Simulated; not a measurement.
Crystal: CuSiO3.

```
CELL_PARAMETERS angstrom
8.95814 0.00000 0.00000
0.00000 2.86025 0.00000
0.00000 0.00000 4.91824
ATOMIC_POSITIONS crystal
Cu 0.00000 0.00000 0.50000
Cu 0.50000 0.00000 0.50000
Si 0.25000 0.50000 0.12214
Si 0.75000 0.50000 0.87786
O 0.75000 0.00000 0.05477
O 0.25000 0.00000 0.94523
O 0.09725 0.50000 0.30434
O 0.90275 0.50000 0.69566
O 0.40275 0.50000 0.30434
O 0.59725 0.50000 0.69566
```

The cell is a database's computed one.

Base run:

* Program: an electronic-structure code
* Functional: PBEsol
* Potentials or basis: built-in PAW
* Cutoff: 420 eV
* Density cutoff: 1680 eV
* k mesh: 3 × 9 × 6
* Occupations: fermi-dirac, width 0.05 eV
* Spin: no spin polarisation

Its results: band gap on the k mesh none (metal or under the smearing width); pressure -3.2 GPa; largest force 0.596 eV/Å.

Task: The run is repeated on the same cell with these changes: functional from PBEsol to LDA. What comes out?

Result: Band gap on the k mesh none (metal or under the smearing width); pressure -8.1 GPa; largest force 0.621 eV/Å.

LDA binds more tightly than PBEsol, so the same cell stands under less pressure.

Caveats: the run has no spin polarisation; semilocal functionals often make such compounds metallic where correlation or magnetic order opens a gap, which also shifts bond lengths; the PAW data sets come from PBE, with cores solved anew for the run's functional, which leaves a small shift of forces and pressure.

Not every run made on this cell is shown here.

Wall times with 10 atoms in the input: PBEsol band structure, 34 s; LDA band structure, 37 s. They ran on 4 threads of AMD EPYC 7571. Launch command: `dft run input.yaml --threads 4 --pin off --max-ram 11264MiB --backend cpu --events-out ev --progress --plain --runs-dir out`. Each time covers all that its run computed. The hosts were shared with other jobs. The program was a development build.
